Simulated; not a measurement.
## Na2Se: what symmetry allows forces and stress to be

```
CELL_PARAMETERS angstrom
-0.06809 3.32228 3.32228
3.25419 0.00000 3.25419
3.25419 3.25419 0.00000
ATOMIC_POSITIONS crystal
Na 0.29673 0.23442 0.23442
Na 0.70327 0.76558 0.76558
Se 0.00000 0.00000 0.00000
```

Computed with DFT PBE, scalar-relativistic, plane waves, PAW.

Settings: cutoff 420 eV, Γ-centred mesh 8×8×8 on the computed 3-atom cell, Gaussian smearing of 0.02 eV; no spin polarisation.

This distorted cell has space group R-3m, with 12 operations.

Problem. Without a calculation: in which directions can each atom feel a force?

Solution. A force must be left unchanged by every operation that keeps its atom in place, so it lies in the space that those operations leave fixed. Atoms that the group maps onto each other feel forces of one size.
```csv
atom,site symmetry,operations at the site,equivalent to atom,allowed force (Cartesian)
Na1,3m,6,1,"along (0.58, -0.58, -0.58)"
Na2,3m,6,1,"along (0.58, -0.58, -0.58)"
Se3,-3m,12,3,none
```

That leaves 1 independent force component of 9. A relaxation in this cell that keeps the symmetry moves the atoms in these directions alone.

Problem. And the stress tensor?

Solution. It must be invariant under the point group, which leaves 2 independent components: xx = yy, xx = zz, yy = zz, xz = xy. Further linear relations between components hold in this frame.

Problem. Do the computed values obey this?

Solution. Yes. Forces (eV/Å):
```
Na1  0.346 -0.346 -0.346
Na2 -0.346  0.346  0.346
Se3  0.000  0.000  0.000
```

Stress (GPa, compression positive, xx yy zz yz xz xy): 4.00 4.00 4.00 0.62 -0.62 -0.62. The program imposes the same operations on density, forces and stress, so this confirms the analysis and is no independent test of the calculation.

The PBE single point behind this (3 atoms in its input) needed 2.6 s on one thread (processor not recorded). The program was a development build.
